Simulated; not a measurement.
## How much do the gradients of Ba3V2O8 depend on the method?

Cell: an entry of the Crystallography Open Database (COD), its atoms then relaxed with PBE in this cell.

Space group R-3m:H (No. 166); a = 5.7733, c = 21.3390 Å, γ = 120.00°.

```csv
site,Wyckoff,site symmetry,x,y,z
Ba1,3a,-3m,0.0000,0.0000,0.0000
Ba2,6c,3m,0.0000,0.0000,0.7947
V,6c,3m,0.0000,0.0000,0.4070
O6,18h,.m,0.3244,0.1622,0.4344
O12,6c,3m,0.0000,0.0000,0.3271
```

One atom of each set is listed; the run and its k-mesh use a cell of 13 atoms with edges of 7.86, 7.86, 7.86 Å.

First run. Computed with an electronic-structure code: DFT, PBE, plane waves and PAW, scalar-relativistic, 420 eV cutoff, Γ-centred 5×5×5 k-points, Fermi–Dirac smearing 0.02 eV.

| site | V_zz (10²¹ V/m²) | η |
| --- | --- | --- |
| Ba1 | -20.3 | 0.00 |
| Ba2 | -10.18 | 0.00 |
| V | -0.92 | 0.00 |
| O6 | -1.74 | 0.15 |
| O12 | 0.59 | 0.00 |

Second run. The same atoms and settings, except that the functional is r2SCAN and the cutoff is 500 eV.

(1) What does the second run give?

Results:

(1) 

| site | V_zz | η | change of V_zz |
| --- | --- | --- | --- |
| Ba1 | -21.1 | 0.00 | -0.79 |
| Ba2 | -10.46 | 0.00 | -0.28 |
| V | -0.91 | 0.00 | +0.01 |
| O6 | -1.86 | 0.37 | -0.12 |
| O12 | 0.74 | 0.00 | +0.15 |

The largest change of V_zz is on Ba1, from -20.3 to -21.1. In per cent, |V_zz| changes by +3 to +4 on Ba, -1 on V, +7 to +26 on O (all sites that start above 0.5). Where |V_zz| stays above 0.1, η moves most on O6, from 0.15 to 0.37.

Without spin–orbit coupling (the program notes it for Ba) the gradients can shift by some per cent, and by up to a factor of two, as the program warns.
For the second run: The largest force is 0.4 eV/Å, so the atoms aren't at the calculated equilibrium and relaxing them would move these values.

Timing: of two timed runs behind this (inputs of 13 atoms), the shorter needed 30 s of wall time and the longer 51 s, on one thread of Intel Xeon 6975P-C (Granite Rapids). Launch command: `dft run input.yaml --threads 1 --pin off --max-ram 2560MiB --backend cpu --events-out ev --progress --plain --runs-dir out`. The hosts were shared, so the times are rough. The program was a development build.
